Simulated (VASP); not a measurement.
# LaCoO3 (R-3c) in VASP: band structure with BLYP

Aim: the band structure of LaCoO3 with BLYP.

All numbers are computed with VASP 6.6.1; they aren't measurements. Logs are shortened: lines on timing, memory, paths and dates and some standing lists are left out, and cuts for length are marked.

### Step 1. The structure

The structure is trigonal, space group R-3c (No. 167). Conventional cell: a = 5.421 Å, b = 5.421 Å, c = 12.985 Å, α = 90.00°, β = 90.00°, γ = 120.00°. La (site symmetry 32) is surrounded by 9 O at 2.43 to 2.69 Å. Co (site symmetry -3) is surrounded by 6 O at 1.92 Å. O (site symmetry 2) is surrounded by 2 Co at 1.92 Å.

### Step 2. Band structure, BLYP, collinear spin, ferromagnetic start

Contents of POSCAR:

```
LaCoO3
1.0
    2.7106652673      1.5650033217      4.3284811391
   -2.7106652673      1.5650033217      4.3284811391
    0.0000000000     -3.1300066435      4.3284811391
La Co O
2 2 6
Direct
    0.7500000000      0.7500000000      0.7500000000
    0.2500000000      0.2500000000      0.2500000000
    0.5000000000      0.5000000000      0.5000000000
    0.0000000000      0.0000000000      0.0000000000
    0.6978500000      0.2500000000      0.8021500000
    0.2500000000      0.8021500000      0.6978500000
    0.8021500000      0.6978500000      0.2500000000
    0.3021500000      0.7500000000      0.1978500000
    0.7500000000      0.1978500000      0.3021500000
    0.1978500000      0.3021500000      0.7500000000
```

Contents of INCAR.step1:

```
SYSTEM = LaCoO3
AGGAC = 1.0
AGGAX = 1.0
ALDAC = 0.0
ALDAX = 1.0
ALGO = Normal
EDIFF = 1E-6
ENCUT = 520
GGA = B5
ISIF = 2
ISMEAR = -1
ISPIN = 2
LASPH = .TRUE.
LCHARG = .TRUE.
LMAXMIX = 6
LORBIT = 11
LREAL = .FALSE.
LWAVE = .FALSE.
MAGMOM = 0 0 2 2 0 0 0 0 0 0
NBANDS = 53
NELM = 150
PREC = Accurate
SIGMA = 0.05
```

Contents of KPOINTS.step1:

```
k-points
0
G
  6 6 6
  0 0 0
```

Contents of INCAR.step2:

```
SYSTEM = LaCoO3
AGGAC = 1.0
AGGAX = 1.0
ALDAC = 0.0
ALDAX = 1.0
ALGO = Normal
EDIFF = 1E-6
ENCUT = 520
GGA = B5
ICHARG = 11
ISIF = 2
ISMEAR = 0
ISPIN = 2
LASPH = .TRUE.
LCHARG = .FALSE.
LMAXMIX = 6
LORBIT = 11
LREAL = .FALSE.
LWAVE = .FALSE.
MAGMOM = 0 0 2 2 0 0 0 0 0 0
NBANDS = 53
NELM = 150
PREC = Accurate
SIGMA = 0.05
```

Contents of KPOINTS.step2:

```
path GLB1,BZGX,QFP1Z,LP
10
line-mode
reciprocal
 0.0000000000  0.0000000000  0.0000000000  G
 0.5000000000  0.0000000000  0.0000000000  L

 0.5000000000  0.0000000000  0.0000000000  L
 0.5000000000  0.2538168308 -0.2538168308  B1

 0.7461831692  0.5000000000  0.2538168308  B
 0.5000000000  0.5000000000  0.5000000000  Z

 0.5000000000  0.5000000000  0.5000000000  Z
 0.0000000000  0.0000000000  0.0000000000  G

 0.0000000000  0.0000000000  0.0000000000  G
 0.3769084154  0.0000000000 -0.3769084154  X

 0.6230915846  0.3769084154  0.0000000000  Q
 0.5000000000  0.5000000000  0.0000000000  F

 0.5000000000  0.5000000000  0.0000000000  F
 0.6230915846  0.6230915846  0.2538168308  P1

 0.6230915846  0.6230915846  0.2538168308  P1
 0.5000000000  0.5000000000  0.5000000000  Z

 0.5000000000  0.0000000000  0.0000000000  L
 0.7461831692  0.3769084154  0.3769084154  P
```

Potentials or basis: VASP PAW PBE potentials, release 64 (La, Co, O).

The run is started by

```bash
> cat potpaw_PBE.64/La/POTCAR potpaw_PBE.64/Co/POTCAR potpaw_PBE.64/O/POTCAR > POTCAR
> cp INCAR.step1 INCAR
> cp KPOINTS.step1 KPOINTS
> mpirun -np 1 vasp_std > vasp.out
> cp INCAR.step2 INCAR
> cp KPOINTS.step2 KPOINTS
> mpirun -np 1 vasp_std > vasp.out
```

OUTCAR:

```text
SYSTEM = LaCoO3
   EDIFF = 1E-6
   ENCUT = 520
   GGA = B5
   ICHARG = 11
   ISIF = 2
   ISMEAR = 0
   ISPIN = 2
   LASPH = .TRUE.
   LORBIT = 11
   LREAL = .FALSE.
   NELM = 150
   PREC = Accurate

 ion  position               nearest neighbor table
   1  0.750  0.750  0.750-   8 2.43   9 2.43  10 2.43   6 2.69   5 2.69   5 2.69   6 2.69   7 2.69
                             7 2.69   4 3.25   3 3.25   4 3.31   3 3.31   4 3.31   3 3.31   4 3.31
   2  0.250  0.250  0.250-   5 2.43   6 2.43   7 2.43   8 2.69   9 2.69   8 2.69   9 2.69  10 2.69
                            10 2.69   4 3.25   3 3.25   3 3.31   4 3.31   3 3.31   4 3.31   3 3.31
   3  0.500  0.500  0.500-   7 1.92  10 1.92   8 1.92   5 1.92   9 1.92   6 1.92   1 3.25   2 3.25
                             2 3.31   1 3.31   2 3.31   2 3.31   1 3.31   1 3.31
   4  0.000  0.000  0.000-   7 1.92  10 1.92   9 1.92   6 1.92   5 1.92   8 1.92   1 3.25   2 3.25
                             1 3.31   2 3.31   1 3.31   1 3.31   2 3.31   2 3.31
   5  0.698  0.250  0.802-   3 1.92   4 1.92   2 2.43   1 2.69   1 2.69
   6  0.250  0.802  0.698-   4 1.92   3 1.92   2 2.43   1 2.69   1 2.69
   7  0.802  0.698  0.250-   3 1.92   4 1.92   2 2.43   1 2.69   1 2.69
   8  0.302  0.750  0.198-   3 1.92   4 1.92   1 2.43   2 2.69   2 2.69
   9  0.750  0.198  0.302-   4 1.92   3 1.92   1 2.43   2 2.69   2 2.69
  10  0.198  0.302  0.750-   3 1.92   4 1.92   1 2.43   2 2.69   2 2.69

  LATTYP: Found a trigonal (rhomboedric) cell.
 ALAT       =     5.3416000000
 COS(alpha) =     0.4849622628

  Lattice vectors:

 A1 = (   2.7106652673,   1.5650033217,   4.3284811391)
 A2 = (  -2.7106652673,   1.5650033217,   4.3284811391)
 A3 = (   0.0000000000,  -3.1300066435,   4.3284811391)

Analysis of symmetry for initial positions (statically):
=====================================================================
 Subroutine PRICEL returns:
 Original cell was already a primitive cell.

 Routine SETGRP: Setting up the symmetry group for a
 trigonal (rhombohedral) supercell.

 Subroutine GETGRP returns: Found 12 space group operations
 (whereof  6 operations were pure point group operations)
 out of a pool of 12 trial point group operations.

The static configuration has the point symmetry S_6 .
 The point group associated with its full space group is D_3d.

Analysis of symmetry for dynamics (positions and initial velocities):
=====================================================================
 Subroutine PRICEL returns:
 Original cell was already a primitive cell.

 Routine SETGRP: Setting up the symmetry group for a
 trigonal (rhombohedral) supercell.

 Subroutine GETGRP returns: Found 12 space group operations
 (whereof  6 operations were pure point group operations)
 out of a pool of 12 trial point group operations.

The dynamic configuration has the point symmetry S_6 .
 The point group associated with its full space group is D_3d.

Analysis of structural, dynamic, and magnetic symmetry:
=====================================================================
 Subroutine PRICEL returns:
 Original cell was already a primitive cell.

 Routine SETGRP: Setting up the symmetry group for a
 trigonal (rhombohedral) supercell.

 Subroutine GETGRP returns: Found 12 space group operations
 (whereof  6 operations were pure point group operations)
 out of a pool of 12 trial point group operations.

The overall configuration has the point symmetry S_6 .
 The point group associated with its full space group is D_3d.

 Subroutine INISYM returns: Found 12 space group operations
 (whereof  6 operations are pure point group operations),
 and found     1 'primitive' translations

----------------------------------------------------------------------------------------

                                     Primitive cell

  volume of cell :     110.1737

  direct lattice vectors                    reciprocal lattice vectors
     2.710665267  1.565003322  4.328481139     0.184456563  0.106496047  0.077009307
    -2.710665267  1.565003322  4.328481139    -0.184456563  0.106496047  0.077009307
     0.000000000 -3.130006643  4.328481139     0.000000000 -0.212992093  0.077009307
[... 75 lines left out ...]
   k-points           NKPTS =     90   k-points in BZ     NKDIM =     90   number of bands    NBANDS=     53
   number of dos      NEDOS =    301   number of ions     NIONS =     10
   total plane-waves  NPLWV =  64000
   dimension x,y,z NGX =    40 NGY =   40 NGZ =   40
   dimension x,y,z NGXF=    80 NGYF=   80 NGZF=   80
   ions per type =               2   2   6
   NGX,Y,Z   is equivalent  to a cutoff of  12.45, 12.45, 12.45 a.u.
   NGXF,Y,Z  is equivalent  to a cutoff of  24.90, 24.90, 24.90 a.u.
 SYSTEM =  LaCoO3
   PREC   = accura    normal or accurate (medium, high low for compatibility)
   ISTART =      0    job   : 0-new  1-cont  2-samecut
   ICHARG =     11    charge: 1-file 2-atom 10-const
   ISPIN  =      2    spin polarized calculation?
   LNONCOLLINEAR =      F non collinear calculations
   LSORBIT =      F    spin-orbit coupling
   LASPH  =      T    aspherical Exc in radial PAW
   ENCUT  =  520.0 eV  38.22 Ry    6.18 a.u.   9.93  9.93  9.93*2*pi/ulx,y,z
   NELM   =    150;   NELMIN=  2; NELMDL=  0     # of ELM steps
   EDIFF  = 0.1E-05   stopping-criterion for ELM
   LREAL  =      F    real-space projection
   EDIFFG = 0.1E-04   stopping-criterion for IOM
   NSW    =      0    number of steps for IOM
   IBRION =     -1    ionic relax: 0-MD 1-quasi-New 2-CG
   NFREE  =      0    steps in history (QN), initial steepest desc. (CG)
   ISIF   =      2    stress and relaxation
   ISYM   =      2    0-nonsym 1-usesym 2-fastsym
   POTIM  = 0.5000    time-step for ionic-motion
   TEBEG  =    0.0;   TEEND  =   0.0 temperature during run
   PSTRESS=    0.0 pullay stress
   NELECT =      76.0000    total number of electrons
   NUPDOWN=      -1.0000    fix difference up-down
   EMIN   =  10.00;   EMAX   =-10.00  energy-range for DOS
   EFERMI =   0.00;   METHOD = LEGACY
   ISMEAR =     0;   SIGMA  =   0.05  broadening in eV -4-tet -1-fermi 0-gaus
   EFERMI_NEDOS =   21; number of points for ismear=-14 and -15
   IALGO  =     38    algorithm
   IMIX   =      4    mixing-type and parameters
     AMIX     =   0.40;   BMIX     =  1.00
     AMIX_MAG =   1.60;   BMIX_MAG =  1.00
  volume/ion in A,a.u.               =      11.02        74.35
  Fermi-wavevector in a.u.,A,eV,Ry     =   1.446505  2.733499 28.468528  2.092378
  Thomas-Fermi vector in A             =   2.564566
   LORBIT       =     11    0 simple, 1 ext, 2 COOP (PROOUT), +10 PAW based schemes
   GGA     = B5    functional components
   LHFCALC =     F    Hartree Fock is set to
   AEXX    =    0.0000 exact exchange contribution
   IVDW    =     0    specifies the selected vdW correction
   LEPSILON=     F    determine dielectric tensor
   LRPA    =     F    only Hartree local field effects (RPA)
 spin polarized calculation
 Gauss-broadening in eV      SIGMA  =   0.05
  energy-cutoff  :      520.00
  volume of cell :      110.17
 maximum number of plane-waves:      2984
 NGX is ok and might be reduce to    40

 number of electron      76.0000019 magnetization      -0.0000308

 Free energy of the ion-electron system (eV)
  ---------------------------------------------------
  ext. energy  EPLUGINS =         0.00000000
  ---------------------------------------------------
  free energy    TOTEN  =       -71.73637651 eV

  energy without entropy =      -71.73134617  energy(sigma->0) =      -71.73386134

 E-fermi :   9.2165     XC(G=0): -11.5003

 val. band max:        9.2123477314   @ k =   0.5410   0.5410   0.0846
 cond. band min:       9.2197893367   @ k =   0.5410   0.4590   0.0000
 fundamental gap:      0.0074416052
 Fermi energy:         9.2165215881

 spin component 1

 k-point     1 :       0.0000    0.0000    0.0000
  band No.  band energies     occupation
      1     -22.0629      1.00000
      2     -21.8220      1.00000
      3      -9.7062      1.00000
      4      -8.8336      1.00000
      5      -8.8336      1.00000
      6      -8.7257      1.00000
[... 1261 lines left out ...]
     49      12.8923      0.00000
     50      12.9043      0.00000

 [... further k-points ...]

 spin component 2

 k-point     1 :       0.0000    0.0000    0.0000
  band No.  band energies     occupation
      1     -22.0629      1.00000
      2     -21.8220      1.00000
      3      -9.7062      1.00000
      4      -8.8336      1.00000
      5      -8.8336      1.00000
      6      -8.7257      1.00000
[... 1261 lines left out ...]
     49      12.8920      0.00000
     50      12.8950      0.00000

 [... further k-points ...]

 [bands above 50 left out]

------------------------ aborting loop because EDIFF is reached ----------------------------------------

  FORCE on cell =-STRESS in cart. coord.  units (eV):
  Direction    XX          YY          ZZ          XY          YZ          ZX
  --------------------------------------------------------------------------------------
  -------------------------------------------------------------------------------------
  Total       10.5443534     10.5443534      6.5536761      0.0000000     -0.0000000      0.0000000
  in kB      153.3389909    153.3389909     95.3054250      0.0000000     -0.0000000      0.0000000
  external PRESSURE =     133.9944689 kB  Pullay stress =       0.0000000 kB

 VOLUME and BASIS-vectors are now :
 -----------------------------------------------------------------------------
  energy-cutoff  :      520.00
  volume of cell :      110.17
      direct lattice vectors                 reciprocal lattice vectors
     2.710665267  1.565003322  4.328481139     0.184456563  0.106496047  0.077009307
    -2.710665267  1.565003322  4.328481139    -0.184456563  0.106496047  0.077009307
     0.000000000 -3.130006643  4.328481139     0.000000000 -0.212992093  0.077009307

 POSITION                                       TOTAL-FORCE (eV/Angst)
 -----------------------------------------------------------------------------------
      0.00000     -0.00000      9.73908        -0.000000     -0.000000     -0.000000
      0.00000     -0.00000      3.24636        -0.000000     -0.000000     -0.000000
      0.00000     -0.00000      6.49272        -0.000000     -0.000000     -0.000000
      0.00000      0.00000      0.00000        -0.000000     -0.000000     -0.000000
      1.21397     -1.02735      7.57484        -0.113199     -0.196066     -0.000000
     -1.49669     -0.53766      7.57484        -0.113199      0.196066     -0.000000
      0.28272      1.56500      7.57484         0.226398     -0.000000     -0.000000
     -1.21397      1.02735      5.41060         0.113199      0.196066     -0.000000
      1.49669      0.53766      5.41060         0.113199     -0.196066     -0.000000
     -0.28272     -1.56500      5.41060        -0.226398     -0.000000      0.000000
 -----------------------------------------------------------------------------------
    total drift:                                0.000000     -0.000000      0.000000

  FREE ENERGIE OF THE ION-ELECTRON SYSTEM (eV)
  ---------------------------------------------------
  free  energy   TOTEN  =       -71.7363765050 eV

  energy  without entropy=      -71.7313461716  energy(sigma->0) =      -71.73386134

 total charge

# of ion       s       p       d       f       tot
--------------------------------------------------
    1        2.001   5.726   0.577   0.241   8.546
    2        2.001   5.726   0.577   0.241   8.546
    3        0.391   0.609   7.292   0.000   8.292
    4        0.391   0.609   7.292   0.000   8.292
    5        1.554   3.481   0.000   0.000   5.035
    6        1.554   3.481   0.000   0.000   5.035
    7        1.554   3.481   0.000   0.000   5.035
    8        1.554   3.481   0.000   0.000   5.035
    9        1.554   3.481   0.000   0.000   5.035
   10        1.554   3.481   0.000   0.000   5.035
--------------------------------------------------
tot         14.108  33.556  15.739   0.483  63.886

 magnetization (x)

# of ion       s       p       d       f       tot
--------------------------------------------------
    1       -0.000  -0.000   0.000  -0.000  -0.000
    2       -0.000  -0.000   0.000  -0.000  -0.000
    3        0.000   0.000  -0.000   0.000  -0.000
    4        0.000   0.000  -0.000   0.000  -0.000
    5       -0.000  -0.000   0.000   0.000  -0.000
    6       -0.000  -0.000   0.000   0.000  -0.000
    7       -0.000  -0.000   0.000   0.000  -0.000
    8       -0.000  -0.000   0.000   0.000  -0.000
    9       -0.000  -0.000   0.000   0.000  -0.000
   10       -0.000  -0.000   0.000   0.000  -0.000
--------------------------------------------------
tot         -0.000  -0.000  -0.000  -0.000  -0.000
```

Wall time 24 min (1 thread of Intel Xeon Platinum 8488C (Sapphire Rapids), shared host); peak memory 0.82 GiB.

Results:

| Item | Value |
| --- | --- |
| Band gap along the path | none (metal or under the smearing width) |
| Net moment | 0.00 μB per cell |

Levels at the corners of the path, in eV from the Fermi level:
Spin up:
| point | band 36 | band 37 | band 38 | band 39 | band 40 | band 41 |
| --- | --- | --- | --- | --- | --- | --- |
| Γ | -0.50 | -0.50 | 0.06 | 0.22 | 0.22 | 3.15 |
| L | -0.66 | -0.48 | -0.48 | 1.53 | 1.53 | 1.62 |
| L | -0.66 | -0.48 | -0.48 | 1.53 | 1.53 | 1.62 |
| B1 | -0.58 | -0.34 | -0.34 | 0.40 | 0.40 | 2.25 |
| B | -0.58 | -0.34 | -0.34 | 0.40 | 0.40 | 2.25 |
| Z | -0.57 | -0.57 | -0.57 | 1.50 | 1.50 | 1.50 |
| Z | -0.57 | -0.57 | -0.57 | 1.50 | 1.50 | 1.50 |
| Γ | -0.50 | -0.50 | 0.06 | 0.22 | 0.22 | 3.15 |
| Γ | -0.50 | -0.50 | 0.06 | 0.22 | 0.22 | 3.15 |
| X | -0.55 | -0.41 | -0.23 | 0.39 | 0.50 | 1.81 |
| Q | -0.55 | -0.41 | -0.23 | 0.39 | 0.50 | 1.81 |
| F | -0.46 | -0.31 | -0.22 | -0.01 | 0.55 | 1.53 |
| F | -0.46 | -0.31 | -0.22 | -0.01 | 0.55 | 1.53 |
| P1 | -0.52 | -0.41 | -0.32 | 0.36 | 0.50 | 1.86 |
| P1 | -0.52 | -0.41 | -0.32 | 0.36 | 0.50 | 1.86 |
| Z | -0.57 | -0.57 | -0.57 | 1.50 | 1.50 | 1.50 |
| L | -0.66 | -0.48 | -0.48 | 1.53 | 1.53 | 1.62 |
| P | -0.52 | -0.41 | -0.32 | 0.36 | 0.50 | 1.86 |
Spin down:
```csv
point,band 36,band 37,band 38,band 39,band 40,band 41
Γ,-0.50,-0.50,0.06,0.22,0.22,3.15
L,-0.66,-0.48,-0.48,1.53,1.53,1.62
L,-0.66,-0.48,-0.48,1.53,1.53,1.62
B1,-0.58,-0.34,-0.34,0.40,0.40,2.25
B,-0.58,-0.34,-0.34,0.40,0.40,2.25
Z,-0.57,-0.57,-0.57,1.50,1.50,1.50
Z,-0.57,-0.57,-0.57,1.50,1.50,1.50
Γ,-0.50,-0.50,0.06,0.22,0.22,3.15
Γ,-0.50,-0.50,0.06,0.22,0.22,3.15
X,-0.55,-0.41,-0.23,0.39,0.50,1.81
Q,-0.55,-0.41,-0.23,0.39,0.50,1.81
F,-0.46,-0.31,-0.22,-0.01,0.55,1.53
F,-0.46,-0.31,-0.22,-0.01,0.55,1.53
P1,-0.52,-0.41,-0.32,0.36,0.50,1.86
P1,-0.52,-0.41,-0.32,0.36,0.50,1.86
Z,-0.57,-0.57,-0.57,1.50,1.50,1.50
L,-0.66,-0.48,-0.48,1.53,1.53,1.62
P,-0.52,-0.41,-0.32,0.36,0.50,1.86
```

Caveat: the log is that of the step along the path at fixed density, whose energy, stress, charges and moments have no meaning; the starting moments collapsed, and a magnetic state may lie lower; the PAW data sets were made with another functional, which shifts forces and pressure a little; spin-orbit coupling is left out, which moves the levels of the heavy elements; semilocal functionals often make such compounds metallic where correlation or magnetic order opens a gap, which also shifts bond lengths.
